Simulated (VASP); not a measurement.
# Sb2Ru (Pnnm) in VASP: notebook, part 2 of 2

VASP 6.6.1. The steps go on from the part before.

### Step 3. Band structure, LDA

Contents of INCAR:

```
PREC = Accurate
ENCUT = 520
EDIFF = 1E-6
ISMEAR = 1
SIGMA = 0.1
LREAL = False
LASPH = True
NELM = 80
ALGO = Normal
ISIF = 2
LWAVE = False
LCHARG = False
LMAXMIX = 4
NBANDS = 33
KPAR = 2
```

Contents of KPOINTS:

```
Automatic mesh
0
Gamma
  6 6 12
```

Contents of POSCAR:

```
Sb2Ru                                   
1.0
    5.9564499236     -0.0000000000      0.0000000000
    0.0000000000      6.6605932902      0.0000000000
    0.0000000000      0.0000000000      3.1760563653
  Sb              Ru            
     4     2
Direct
     0.1824367166404084    0.3570493800558345    1.0000000000000000
     0.8175632833595916    0.6429506199441656    0.0000000000000000
     0.6824367166404084    0.1429506199441655    0.5000000000000000
     0.3175632833595916    0.8570493800558344    0.5000000000000000
     0.0000000000000000    0.0000000000000000    0.0000000000000000
     0.5000000000000000    0.5000000000000000    0.5000000000000000
```

KPOINTS_OPT is that of step 2.

Potentials or basis: VASP PAW LDA potentials, release 64 (Sb, Ru_pv).

Started as:

```console
> cat potpaw_LDA.64/Sb/POTCAR potpaw_LDA.64/Ru_pv/POTCAR > POTCAR
> mpirun -np 2 vasp_std > vasp.out
```

Run time: 5 min. Hardware: 2 MPI ranks of AMD EPYC 9R45 (Zen 5), shared host; peak memory 0.65 GiB.

It converged, with:

```yaml
Free_energy: -42.2494 eV
Pressure: -2.3 GPa
Largest_force: 0.059 eV/Å
Band_gap_along_the_path: none (metal or under the smearing width)
```

Forces in eV/Å, atoms in the order of the input:
```
Sb   0.057  0.016  0.000
Sb  -0.057 -0.016  0.000
Sb   0.057 -0.016  0.000
Sb  -0.057  0.016  0.000
Ru   0.000  0.000  0.000
Ru   0.000  0.000  0.000
```

Stress tensor (GPa, compression positive):
```
-2.60  0.00  0.00
 0.00 -2.38  0.00
 0.00  0.00 -1.93
```

Levels at the corners of the path, in eV from the Fermi level:
| point | band 21 | band 22 | band 23 | band 24 | band 25 | band 26 | band 27 | band 28 |
| --- | --- | --- | --- | --- | --- | --- | --- | --- |
| Γ | -1.19 | -0.70 | -0.70 | -0.67 | 1.71 | 2.39 | 3.42 | 3.88 |
| X | -1.41 | -1.41 | -0.70 | -0.70 | 0.57 | 0.57 | 1.92 | 1.92 |
| X | -1.41 | -1.41 | -0.70 | -0.70 | 0.57 | 0.57 | 1.92 | 1.92 |
| S | -1.57 | -1.57 | -0.96 | -0.96 | 0.95 | 0.95 | 1.89 | 1.89 |
| S | -1.57 | -1.57 | -0.96 | -0.96 | 0.95 | 0.95 | 1.89 | 1.89 |
| Y | -0.80 | -0.80 | -0.76 | -0.76 | 2.76 | 2.76 | 3.92 | 3.92 |
| Y | -0.80 | -0.80 | -0.76 | -0.76 | 2.76 | 2.76 | 3.92 | 3.92 |
| Γ | -1.19 | -0.70 | -0.70 | -0.67 | 1.71 | 2.39 | 3.42 | 3.88 |
| Γ | -1.19 | -0.70 | -0.70 | -0.67 | 1.71 | 2.39 | 3.42 | 3.88 |
| Z | -0.79 | -0.79 | -0.56 | -0.56 | 2.31 | 2.31 | 2.85 | 2.85 |
| Z | -0.79 | -0.79 | -0.56 | -0.56 | 2.31 | 2.31 | 2.85 | 2.85 |
| U | -1.76 | -1.76 | -0.21 | -0.21 | 0.50 | 0.50 | 0.91 | 0.91 |
| U | -1.76 | -1.76 | -0.21 | -0.21 | 0.50 | 0.50 | 0.91 | 0.91 |
| R | -1.63 | -1.63 | 0.03 | 0.03 | 0.58 | 0.58 | 2.34 | 2.34 |
| R | -1.63 | -1.63 | 0.03 | 0.03 | 0.58 | 0.58 | 2.34 | 2.34 |
| T | -0.89 | -0.89 | -0.68 | -0.68 | 1.35 | 1.35 | 4.17 | 4.17 |
| T | -0.89 | -0.89 | -0.68 | -0.68 | 1.35 | 1.35 | 4.17 | 4.17 |
| Z | -0.79 | -0.79 | -0.56 | -0.56 | 2.31 | 2.31 | 2.85 | 2.85 |
| Y | -0.80 | -0.80 | -0.76 | -0.76 | 2.76 | 2.76 | 3.92 | 3.92 |
| T | -0.89 | -0.89 | -0.68 | -0.68 | 1.35 | 1.35 | 4.17 | 4.17 |
| U | -1.76 | -1.76 | -0.21 | -0.21 | 0.50 | 0.50 | 0.91 | 0.91 |
| X | -1.41 | -1.41 | -0.70 | -0.70 | 0.57 | 0.57 | 1.92 | 1.92 |
| S | -1.57 | -1.57 | -0.96 | -0.96 | 0.95 | 0.95 | 1.89 | 1.89 |
| R | -1.63 | -1.63 | 0.03 | 0.03 | 0.58 | 0.58 | 2.34 | 2.34 |

Caveat: spin-orbit coupling is left out, which moves the levels of the heavy elements.

### Step 4. Band structure, r2SCAN

Edit INCAR of step 3 so:

```diff
@@ -13,2 +13,4 @@
 LMAXMIX = 4
+METAGGA = R2SCAN
+LMIXTAU = True
 NBANDS = 33
```

KPOINTS is that of step 3.

POSCAR is that of step 3.

KPOINTS_OPT is that of step 3.

Potentials or basis: VASP PAW PBE potentials, release 64 (Sb, Ru_pv).

Started as:

```console
> cat potpaw_PBE.64/Sb/POTCAR potpaw_PBE.64/Ru_pv/POTCAR > POTCAR
> mpirun -np 2 vasp_std > vasp.out
```

Run time: 21 min. Hardware: 2 MPI ranks of AMD EPYC 9R45 (Zen 5), shared host; peak memory 0.68 GiB.

Results (log left out):

* Free energy: -155.3761 eV
* Pressure: 3.1 GPa
* Largest force: 0.131 eV/Å
* Band gap on the k mesh: 0.16 eV, indirect (least direct gap 0.65 eV)
* Band gap along the path: 0.14 eV, indirect (least direct gap 0.79 eV)

Forces in eV/Å, atoms in the order of the input:
```
Sb  -0.036  0.126  0.000
Sb   0.036 -0.126  0.000
Sb  -0.036 -0.126  0.000
Sb   0.036  0.126  0.000
Ru   0.000  0.000  0.000
Ru   0.000  0.000  0.000
```

Stress tensor (GPa, compression positive):
```
2.57 0.00 0.00
0.00 3.37 0.00
0.00 0.00 3.22
```

Levels at the corners of the path, in eV from the valence-band top:
| point | band 21 | band 22 | band 23 | band 24 | band 25 | band 26 | band 27 | band 28 |
| --- | --- | --- | --- | --- | --- | --- | --- | --- |
| Γ | -1.28 | -0.82 | -0.78 | -0.72 | 1.94 | 2.60 | 3.70 | 4.17 |
| X | -1.53 | -1.53 | -0.77 | -0.77 | 0.74 | 0.74 | 2.19 | 2.19 |
| X | -1.53 | -1.53 | -0.77 | -0.77 | 0.74 | 0.74 | 2.19 | 2.19 |
| S | -1.63 | -1.63 | -1.02 | -1.02 | 1.15 | 1.15 | 2.10 | 2.10 |
| S | -1.63 | -1.63 | -1.02 | -1.02 | 1.15 | 1.15 | 2.10 | 2.10 |
| Y | -0.88 | -0.88 | -0.86 | -0.86 | 3.04 | 3.04 | 4.22 | 4.22 |
| Y | -0.88 | -0.88 | -0.86 | -0.86 | 3.04 | 3.04 | 4.22 | 4.22 |
| Γ | -1.28 | -0.82 | -0.78 | -0.72 | 1.94 | 2.60 | 3.70 | 4.17 |
| Γ | -1.28 | -0.82 | -0.78 | -0.72 | 1.94 | 2.60 | 3.70 | 4.17 |
| Z | -0.92 | -0.92 | -0.62 | -0.62 | 2.57 | 2.57 | 3.11 | 3.11 |
| Z | -0.92 | -0.92 | -0.62 | -0.62 | 2.57 | 2.57 | 3.11 | 3.11 |
| U | -1.87 | -1.87 | -0.24 | -0.24 | 0.69 | 0.69 | 1.13 | 1.13 |
| U | -1.87 | -1.87 | -0.24 | -0.24 | 0.69 | 0.69 | 1.13 | 1.13 |
| R | -1.73 | -1.73 | 0.00 | 0.00 | 0.79 | 0.79 | 2.61 | 2.61 |
| R | -1.73 | -1.73 | 0.00 | 0.00 | 0.79 | 0.79 | 2.61 | 2.61 |
| T | -0.94 | -0.94 | -0.80 | -0.80 | 1.58 | 1.58 | 4.50 | 4.50 |
| T | -0.94 | -0.94 | -0.80 | -0.80 | 1.58 | 1.58 | 4.50 | 4.50 |
| Z | -0.92 | -0.92 | -0.62 | -0.62 | 2.57 | 2.57 | 3.11 | 3.11 |
| Y | -0.88 | -0.88 | -0.86 | -0.86 | 3.04 | 3.04 | 4.22 | 4.22 |
| T | -0.94 | -0.94 | -0.80 | -0.80 | 1.58 | 1.58 | 4.50 | 4.50 |
| U | -1.87 | -1.87 | -0.24 | -0.24 | 0.69 | 0.69 | 1.13 | 1.13 |
| X | -1.53 | -1.53 | -0.77 | -0.77 | 0.74 | 0.74 | 2.19 | 2.19 |
| S | -1.63 | -1.63 | -1.02 | -1.02 | 1.15 | 1.15 | 2.10 | 2.10 |
| R | -1.73 | -1.73 | 0.00 | 0.00 | 0.79 | 0.79 | 2.61 | 2.61 |

Caveat: the PAW data sets were made with another functional, which shifts forces and pressure a little; spin-orbit coupling is left out, which moves the levels of the heavy elements.

### Step 5. The runs side by side

```csv
level,potentials or basis,pressure (GPa),largest force (eV/Å)
PBE,"VASP PAW PBE potentials, release 64 (Sb, Ru_pv)",4.9,0.09
LDA,"VASP PAW LDA potentials, release 64 (Sb, Ru_pv)",-2.3,0.06
r2SCAN,"VASP PAW PBE potentials, release 64 (Sb, Ru_pv)",3.1,0.13
```

Alike in all rows: task band structure; no spin polarisation; cell as given; k mesh 6 × 6 × 12; cutoff (eV) 520; smearing methfessel-paxton 0.1 eV.

Caveats: spin-orbit coupling is left out, which moves the levels of the heavy elements; the PAW data sets were made with another functional, which shifts forces and pressure a little (some runs).

Absolute energies hang on the potentials; compare differences alone.

### Step 6. Comparison with measurements

Step 2. A measured gap of Sb2Ru is 0.29 eV (from transport; “Huge Thermoelectric Power Factor: FeSb2 versus FeAs2 and RuSb2”, 2009, arxiv:0910.0784); the calculated 0.00 eV misses it by -0.29 eV. Spin-orbit coupling on Ru, Sb is left out. The value is that of PBE, without temperature or zero-point motion. Semilocal functionals fall short of measured gaps as a rule.

Step 3. A measured gap of Sb2Ru is 0.29 eV (from transport; “Huge Thermoelectric Power Factor: FeSb2 versus FeAs2 and RuSb2”, 2009, arxiv:0910.0784); the calculated 0.00 eV misses it by -0.29 eV. Spin-orbit coupling on Ru, Sb is left out. The value is that of LDA, without temperature or zero-point motion. Semilocal functionals fall short of measured gaps as a rule.

Step 4. A measured gap of Sb2Ru is 0.29 eV (from transport; “Huge Thermoelectric Power Factor: FeSb2 versus FeAs2 and RuSb2”, 2009, arxiv:0910.0784); the calculated 0.14 eV misses it by -0.15 eV. Spin-orbit coupling on Ru, Sb is left out. The value is that of r2SCAN, without temperature or zero-point motion.
